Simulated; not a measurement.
Crystal: NbRh.

```xyz
4
Lattice="4.6904 0.0000 0.0000 0.0000 2.8130 0.0000 0.0000 0.0000 4.8080" Properties=species:S:1:pos:R:3 pbc="T T T"
Rh    3.5178    1.4065    1.5770
Rh    1.1726    1.4065    3.2310
Nb    3.5178    0.0000    3.9329
Nb    1.1726    0.0000    0.8751
```

The cell isn't the ideal one: strained by +4 %.

A run of the program on this cell left the log below. Logs are shortened: lines on timing, memory, paths and dates and some standing lists are left out, and cuts for length are marked.

```text
Warning: output.stress: scf.convergence.dr2_threshold = 1e-7 eV (the SCF's general default) is looser than the 4e-10 eV advised for a printed stress (1e-10 eV for each atom of the cell: 4). What an SCF threshold leaves in a stress goes as its square root, and in the free energy as the threshold itself, and one threshold admits the most on a small cell: of the crystals measured, under no hybrid functional and no lock of the moments, on runs that ended without the residual-converged pass, on stresses that held no estimate of that error, the worst erred by over 100 MPa in a component at 1e-7 eV an atom and by under 5 at 1e-10. Every solve of this run answers to scf.convergence.dr2_threshold, and the tensor of one is reported: a single SCF on the reported geometry and on this run's grids (its basis.xc_grid and basis.ecutrho_ratio typed), with scf.convergence.dr2_threshold at 4e-10 eV or tighter, prints it and tightens no other solve. Else set scf.convergence.dr2_threshold to 4e-10 eV or tighter. The threshold is an SCF's pass mark: one that does not reach it within its budget of iterations ends unconverged, or closes short of it on a stop that the run arms, and scf.convergence.dr2_threshold's page says what that costs each kind of run
Warning: RAYON_NUM_THREADS=2 ignored (pool sized by the plan → 2); use --threads N
Engine: dft, aarch64-unknown-linux-gnu
Pseudopotentials: kind: paw
Pseudopotential: Rh, paw, valence charge 17, recommended cutoff 420 eV (normal), Rh.paw
Pseudopotential: Nb, paw, valence charge 13, recommended cutoff 420 eV (normal), Nb.paw
Functional definition: PBE
  parameter kappa = 0.804
  parameter beta = 0.06672455060314922
  exchange = pbe_x(kappa = kappa, mu = beta*pi^2/3)
  correlation = pbe_c(beta = beta)
Crystal: 4 atoms, lattice volume = 63.437 Å³
Basis set: ecut = 420 eV, 1235 PW (Γ), exchange–correlation on 64×40×72 points (8 copies of the dense FFT grid, shifted against one another)
Bands: 36, of which v1, the nominal top of the filled ones, is band 30 counted from 1 (29 counted from 0)
Symmetry: 8 space group operations
Space group: Pmma (ITA 51), of the structure as read, at distance tolerance 4.0e-5 Å
k-points: 36 of 175
[... 80 lines left out ...]
  E_vpaw       = -757.048269  (= ΣTr[D̂ρ^β])
  E_aug_tail   = 0.001748  (compensation charges beyond the density's cutoff)
  E_ewald      = -7508.973700
  E_smearing   = -0.041572  (= −TS)
  E_closure    = -0.000000  (closes the sum)
  Σ components = -21911.909294   (vs F -21911.909294, Δ=0.00e0)
--- Forces (eV/Å), atoms counted from 1 ---
  atom   1  Rh     0.00000000     0.00000000    -0.00098666
  atom   2  Rh     0.00000000     0.00000000     0.00098666
  atom   3  Nb     0.00000000     0.00000000     0.00088397
  atom   4  Nb     0.00000000     0.00000000    -0.00088397
  max |Σ_I F_I| component: 0.00e0 eV/Å
--- Stress (GPa, compression-positive) ---
       -1.643252       0.000000       0.000000
        0.000000       1.858040       0.000000
        0.000000       0.000000       4.597903
  P = ⅓ Tr σ = 1.6042 GPa (16.042 kbar)
--- Band table (eV; the first three rows and the last of 36) ---
  k-point 0: bands = ["-58.4647", "-58.4541", "-34.9378", "-34.8793", "-26.4166", "-26.4116", "-26.3648", "-26.3238", "-26.2121", "-26.1994", "-11.1759", "-11.1417", "-10.9169", "-10.8420", "-10.3770", "-10.3308", "12.9801", "14.8723", "14.9974", "15.0161", "15.3175", "17.3859", "17.7650", "17.8064", "18.4508", "18.4914", "18.6289", "18.7268", "19.4360", "19.7278", "20.0739", "20.8617", "20.9492", "22.6623", "23.5829", "23.7587"]
  k-point 1: bands = ["-58.4646", "-58.4542", "-34.9379", "-34.8807", "-26.4124", "-26.4103", "-26.3630", "-26.3251", "-26.2118", "-26.1996", "-11.1703", "-11.1407", "-10.9389", "-10.8486", "-10.3777", "-10.3319", "13.3373", "15.0558", "15.1622", "15.2719", "15.4001", "17.3649", "17.8359", "18.0188", "18.2721", "18.3121", "18.5978", "18.6458", "19.2794", "19.5108", "19.5614", "20.3221", "20.7282", "22.9985", "23.2916", "23.4953"]
  k-point 2: bands = ["-58.4644", "-58.4544", "-34.9380", "-34.8831", "-26.4081", "-26.4056", "-26.3602", "-26.3272", "-26.2112", "-26.2000", "-11.1608", "-11.1357", "-10.9777", "-10.8599", "-10.3789", "-10.3336", "14.2334", "15.0389", "15.5151", "15.6721", "15.9697", "17.1189", "17.2608", "17.9980", "18.1283", "18.4671", "18.4772", "18.7246", "18.8317", "19.0365", "19.2652", "20.1525", "20.4202", "21.3047", "22.5055", "22.8358"]
  k-point 35: bands = ["-58.4407", "-58.4377", "-34.7984", "-34.7826", "-26.4467", "-26.4421", "-26.3940", "-26.3922", "-26.3180", "-26.3068", "-11.3458", "-11.3259", "-11.0710", "-11.0554", "-10.7749", "-10.7470", "14.8902", "14.9891", "15.1932", "15.2645", "16.1175", "16.1590", "16.3776", "16.5500", "18.4896", "19.0006", "20.0986", "20.2736", "20.4486", "21.0278", "21.5050", "21.7671", "21.9180", "22.5060", "23.0055", "23.4558"]
--- Relaxed structure (5 steps of the walk, 4 accepted, 0 SCFs on fresh bases) ---
  F+E_penalty+E_count = -21911.90929370 eV   max|allowed force component| = 9.867e-4 eV/Å
  atoms:
    - { symbol: Rh, position: [0.75, 0.49999999999999994, 0.309686343722743] }
    - { symbol: Rh, position: [0.25, 0.49999999999999994, 0.690313656277257] }
    - { symbol: Nb, position: [0.75, 0.0, 0.8012288982968986] }
    - { symbol: Nb, position: [0.25, 0.0, 0.19877110170310128] }
```

Task: What input gives this log?

Result: Relaxation of the atoms with PBE, no spin polarisation. The files as run (others can give the same):

input.yaml
```yaml
crystal:
  lattice:
    - [4.6904, 0.0, 0.0]
    - [0.0, 2.813, 0.0]
    - [0.0, 0.0, 4.808]
  atoms:
    - { symbol: Rh, position: [0.75, 0.5, 0.328] }
    - { symbol: Rh, position: [0.25, 0.5, 0.672] }
    - { symbol: Nb, position: [0.75, 0.0, 0.818] }
    - { symbol: Nb, position: [0.25, 0.0, 0.182] }
hamiltonian:
  xc: pbe
  pseudopotentials: { kind: paw }
kpoints:
  mp_grid: { grid: [5, 7, 5] }
scf:
  occupations: { method: fermi_dirac, width: 0.05 }
output:
  forces: true
  stress: true
  eigenvalues: true
relax:
  f_tol: 0.01
  max_steps: 40
```

Potentials or basis: built-in PAW.
Launch:
```bash
$ dft run input.yaml --threads 2 --pin off --max-ram 5632MiB --backend cpu --events-out ev --progress --plain --runs-dir out
```

Caveat: the thresholds are loose for stress.

Run time: the PBE relaxation behind this (4 atoms in its input) took 18 s of wall time on 2 threads of Arm Neoverse N1, with a peak memory of 0.39 GiB. The host was shared with other jobs. The program was a development build.
